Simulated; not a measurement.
Here is a calculation.

File input.yaml:

```yaml
crystal:
  lattice:
    - [3.635035, -2.39502, 0.0]
    - [3.635035, 2.39502, 0.0]
    - [0.0, 0.0, 9.79344]
  atoms:
    - { symbol: I, position: [0.6493, 0.3507, 0.3844] }
    - { symbol: I, position: [0.1493, 0.8507, 0.1156] }
    - { symbol: I, position: [0.3507, 0.6493, 0.6156] }
    - { symbol: I, position: [0.8507, 0.1493, 0.8844] }
kpoints:
  mp_grid: { grid: [7, 7, 3] }
scf:
  occupations: { method: fermi_dirac, width: 0.05 }
hamiltonian:
  xc: pbesol
  pseudopotentials: { kind: all_electron, lapw: { basis_error: 0.002 } }
output:
  forces: true
  stress: true
relax:
  f_tol: 0.02
  max_steps: 60
  cell: { p_target: 5 }
```

Potentials or basis: all-electron LAPW, scalar-relativistic.

Run with:

```sh
$ dft run input.yaml --threads 2 --pin off --max-ram 8192MiB --backend cpu --events-out ev --progress --plain --runs-dir out
```

**Question.** Estimate the relaxed cell.

**Answer.** a = 3.869 Å, b = 3.869 Å, c = 9.320 Å, α = 90.00°, β = 90.00°, γ = 65.47°.

**Question.** What does it give for the relaxed volume?

**Answer.** 31.73 Å³/atom.

Final structure:
```
CELL_PARAMETERS angstrom
3.25444 -2.09197 0.00000
3.25444 2.09197 0.00000
0.00000 0.00000 9.32014
ATOMIC_POSITIONS crystal
I 0.69232 0.30768 0.37644
I 0.19232 0.80768 0.12356
I 0.30768 0.69232 0.62356
I 0.80768 0.19232 0.87644
```

Caveat: the volume moved by over 15 %. Spin-orbit coupling is left out, which matters for the levels of I.

Run time: the PBEsol cell relaxation behind this (4 atoms in its input) took 6.8 min on 2 threads of Intel Xeon at 2.5 GHz (Skylake/Cascade Lake), with a peak memory of 0.64 GiB. The host was shared, and the program was a development build.
